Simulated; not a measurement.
Wanted: the native input for a run.

```yaml
Task: band structure
Functional: PBE
Potentials_or_basis: built-in PAW
Cutoff: "420 eV (not typed: the program's choice for these potentials)"
k_mesh: 7 × 7 × 4
Occupations: fermi-dirac, width 0.05 eV
Spin: no spin polarisation
Path: "[[\"G\", \"X\", \"M\", \"G\", \"Z\", \"R\", \"A\", \"Z\"], [\"X\", \"R\"], [\"M\", \"A\"]]"
Points_for_each_segment_of_the_path: 14
```

Crystal: CaHBr.

```xyz
6
Lattice="3.8580 0.0000 0.0000 0.0000 3.8580 0.0000 0.0000 0.0000 7.9110" Properties=species:S:1:pos:R:3 pbc="T T T"
Br    1.9290    0.0000    2.6106
Br    0.0000    1.9290    5.3004
Ca    1.9290    0.0000    6.8035
Ca    0.0000    1.9290    1.1075
H     1.9290    1.9290    0.0000
H     0.0000    0.0000    0.0000
```

These files were run (other wordings do the same):

input.yaml

```yaml
crystal:
  lattice:
    - [3.858, 0.0, 0.0]
    - [0.0, 3.858, 0.0]
    - [0.0, 0.0, 7.911]
  atoms:
    - { symbol: Br, position: [0.5, 0.0, 0.33] }
    - { symbol: Br, position: [0.0, 0.5, 0.67] }
    - { symbol: Ca, position: [0.5, 0.0, 0.86] }
    - { symbol: Ca, position: [0.0, 0.5, 0.14] }
    - { symbol: H, position: [0.5, 0.5, 0.0] }
    - { symbol: H, position: [0.0, 0.0, 0.0] }
hamiltonian:
  xc: pbe
  pseudopotentials: { kind: paw }
kpoints:
  mp_grid: { grid: [7, 7, 4] }
  band_path:
    path:
      - [[0.0, 0.0, 0.0], [0.0, 0.5, 0.0], [0.5, 0.5, 0.0], [0.0, 0.0, 0.0], [0.0, 0.0, 0.5], [0.0, 0.5, 0.5], [0.5, 0.5, 0.5], [0.0, 0.0, 0.5]]
      - [[0.0, 0.5, 0.0], [0.0, 0.5, 0.5]]
      - [[0.5, 0.5, 0.0], [0.5, 0.5, 0.5]]
    npoints: 14
scf:
  occupations: { method: fermi_dirac, width: 0.05 }
  n_extra_bands: 15
output:
  forces: true
  stress: true
  eigenvalues: true
  fatbands: false
  write_density: true
  write_potential: true
  elf: true
  volumetric_format: npy
```

Potentials or basis: built-in PAW.

The run is started by

```console
$ dft run input.yaml --threads 2 --pin off --max-ram 5632MiB --backend cpu --events-out ev --progress --plain --runs-dir out
```

It gave:

```yaml
Pressure: 1.4 GPa
Largest_force: 1.141 eV/Å
Band_gap_on_the_k_mesh: 3.80 eV, indirect (least direct gap 4.08 eV)
Band_gap_along_the_path: 3.70 eV, indirect (least direct gap 4.08 eV)
```

Caveat: the k mesh misses the band edges, so the gap on the mesh is wider than the one along the path; forces of over 1 eV/Å show positions far from the minimum, so gaps and moduli don't describe the material at rest.

It took 22 s on 2 threads of Intel(R) Xeon(R) Processor @ 2.50GHz (Skylake/Cascade Lake), on a shared host, peak memory 0.54 GiB.
